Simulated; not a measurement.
## Putting Li into PbS

Method: DFT PBE+D3(BJ), scalar-relativistic, plane waves, PAW.

Settings: cutoff 420 eV, Γ-centred mesh 10×10×10 on the computed 2-atom cell, Gaussian smearing of 0.02 eV; no spin polarisation for the host; each changed cell takes a mesh and smearing chosen by its own gap and starts from the host's moments or customary ones, or runs without spin. Cells and atoms are relaxed to the nearest stationary point that keeps the symmetry of their start (forces under 0.02 to 0.04 eV/Å, stress under 0.1 to 0.2 GPa); energies are at zero smearing, without zero-point or thermal terms.

Relaxed host (gap on the mesh 0.36 eV):

```
Pb S
1.0
     0.00000    2.96575    2.96575
     2.96575    0.00000    2.96575
     2.96575    2.96575    0.00000
Pb S
1 1
Direct
  0.00000 0.00000 0.00000
  0.50000 0.50000 0.50000
```

Cases: (1) 1 Li in a 2×2×2 repeat of the cell, at (0.125 0.125 0.125) in fractions of that repeat, 2.57 Å from the nearest atom of the relaxed host.

**Question.** Give the energy per Li taken from Li metal (negative: uptake is favourable), the mean voltage, the swelling and the final surroundings.

**Answer.**
```json
{"case": "1", "formula": "LiPb8S8", "energy per Li (eV)": "-0.16", "mean voltage (V)": "0.16", "ΔV (%)": "+2.6", "principal strains (%)": "+0.8 +0.8 +0.8", "nearest host atoms of the first Li": "8 (PbS) from 2.47 Å", "gap (eV)": "0"}
```

Each ion keeps what symmetry its start has, so a lower place off a symmetric site can be missed, above all for H.

Voltages count 1 electron per Li and hold for the ions inside the host, not for its break-up into other phases.

Relaxed structure of case 1:

```
Pb S Li
1.0
     0.00000    5.98178    5.98178
     5.98178    0.00000    5.98178
     5.98178    5.98178    0.00000
Pb S Li
8 8 1
Direct
  0.98874 0.98874 0.98874
  0.98874 0.98874 0.53378
  0.98874 0.53378 0.98874
  0.00788 0.49737 0.49737
  0.53378 0.98874 0.98874
  0.49737 0.00788 0.49737
  0.49737 0.49737 0.00788
  0.49737 0.49737 0.49737
  0.24429 0.24429 0.24429
  0.24429 0.24429 0.76712
  0.24429 0.76712 0.24429
  0.26524 0.74492 0.74492
  0.76712 0.24429 0.24429
  0.74492 0.26524 0.74492
  0.74492 0.74492 0.26524
  0.74492 0.74492 0.74492
  0.12500 0.12500 0.12500
```

Spin-orbit coupling is left out. An atom lies near a switch of its D3 coefficient C6 between reference coordination numbers, so the dispersion energy changes steeply there and can make or shift the minimum.

Cost: 2 runs of about 3 core-minutes in all, on Arm Neoverse V2 (shared hosts).